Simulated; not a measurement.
SiO2 with La replacing Si, one structure, two calculations

Cell: a supercell of SiO2 (space group P2_13) built from an entry of the Crystallography Open Database (COD), with the ions relaxed around the defect (PBE).

```cif
data_LaSi15O32
_symmetry_space_group_name_H-M 'R3:H'
_symmetry_Int_Tables_number 146
_cell_length_a 10.1258
_cell_length_b 10.1258
_cell_length_c 24.8030
_cell_angle_alpha 90.000
_cell_angle_beta 90.000
_cell_angle_gamma 120.000
loop_
_atom_site_label
_atom_site_type_symbol
_atom_site_symmetry_multiplicity
_atom_site_Wyckoff_symbol
_atom_site_fract_x
_atom_site_fract_y
_atom_site_fract_z
Si1 Si 3 a 0.0000 0.0000 0.8665
Si2 Si 3 a 0.0000 0.0000 0.3551
Si3 Si 9 b 0.6544 0.8554 0.7134
Si4 Si 9 b 0.3360 0.2270 0.5450
La La 3 a 0.0000 0.0000 0.5053
Si10 Si 3 a 0.0000 0.0000 0.9961
Si11 Si 9 b 0.4652 0.0184 0.5048
Si12 Si 9 b 0.1548 0.3453 0.3333
O17 O 3 a 0.0000 0.0000 0.9315
O18 O 3 a 0.0000 0.0000 0.4184
O19 O 9 b 0.7366 0.7727 0.6836
O20 O 9 b 0.3571 0.0907 0.5168
O25 O 9 b 0.1984 0.8125 0.7755
O26 O 9 b 0.8358 0.1078 0.6065
O27 O 9 b 0.2766 0.2369 0.7096
O28 O 9 b 0.8927 0.5029 0.5458
O29 O 9 b 0.4939 0.8089 0.6834
O30 O 9 b 0.2063 0.2401 0.5140
O31 O 9 b 0.0407 0.1679 0.8457
O32 O 9 b 0.0324 0.1648 0.3316
```

One atom of each set is listed; the run and its k-mesh use a cell of 48 atoms with edges of 10.13, 10.13, 10.13 Å.

First run. Computed with an electronic-structure code: DFT, PBE, plane waves and PAW, scalar-relativistic, 420 eV cutoff, Γ-centred 2×2×2 k-points, Fermi–Dirac smearing 0.01 eV, cell charge -1.

| site | V_zz (10²¹ V/m²) | η |
| --- | --- | --- |
| Si2 | -2.69 | 0.00 |
| Si3 | -0.63 | 0.63 |
| La | 13.81 | 0.00 |
| O17 | 10.38 | 0.00 |
| O18 | 4.67 | 0.00 |
| O19 | 10.65 | 0.03 |
| O20 | 9.74 | 0.19 |
| O25 | 10.29 | 0.05 |
| O26 | 9.16 | 0.26 |
| O28 | 8.56 | 0.31 |
| O29 | 9.60 | 0.23 |
| O30 | 4.21 | 0.25 |
| O31 | 10.75 | 0.08 |
| O32 | 9.36 | 0.29 |

Second run. The same atoms and settings, except that the functional is r2SCAN and the cutoff is 500 eV.

Question: Given the first result, estimate the second.

Answer: 

| site | V_zz | η | change of V_zz |
| --- | --- | --- | --- |
| Si2 | -2.75 | 0.00 | -0.06 |
| Si3 | -0.62 | 0.57 | +0.01 |
| La | 14.20 | 0.00 | +0.39 |
| O17 | 10.26 | 0.00 | -0.12 |
| O18 | 4.43 | 0.00 | -0.24 |
| O19 | 10.54 | 0.03 | -0.11 |
| O20 | 9.65 | 0.19 | -0.09 |
| O25 | 10.19 | 0.05 | -0.10 |
| O26 | 9.05 | 0.26 | -0.11 |
| O28 | 8.46 | 0.31 | -0.10 |
| O29 | 9.49 | 0.23 | -0.11 |
| O30 | 4.13 | 0.21 | -0.08 |
| O31 | 10.65 | 0.08 | -0.10 |
| O32 | 9.24 | 0.30 | -0.12 |

The largest change of V_zz is on La, from 13.81 to 14.20. In per cent, |V_zz| changes by -1 to +2 on Si, +3 on La, -5 to -1 on O (all sites that start above 0.5). The table leaves out 6 of the 20 sites, with |V_zz| up to 9.84; their tensors move by 0.11 at most along any direction. The statements above cover all sites.

The defect repeats with the cell of 48 atoms, so it feels its images: sites between two images don't show the values beside a lone defect, and zeros or small values of η there can come from the images' arrangement. O and Si carry a gradient in the pure host already, so the values there aren't the defect's effect alone. The relaxation keeps the site symmetry 3 of the start, so the impurity can move only along its axis; a start off the site could end lower. A uniform background compensates the cell's charge. Without spin–orbit coupling (the program notes it for La) the gradients can shift by some per cent, and by up to a factor of two, as the program warns.

Cost: of two timed runs behind this (inputs of 48 atoms), the shorter needed 2.7 min of wall time and the longer 9.7 min, on one thread of Arm Neoverse V2. Launch command: `dft run input.yaml --threads 1 --pin off --max-ram 3072MiB --backend cpu --events-out ev --progress --plain --runs-dir out`. The machines were shared with other jobs. The program was a development build.
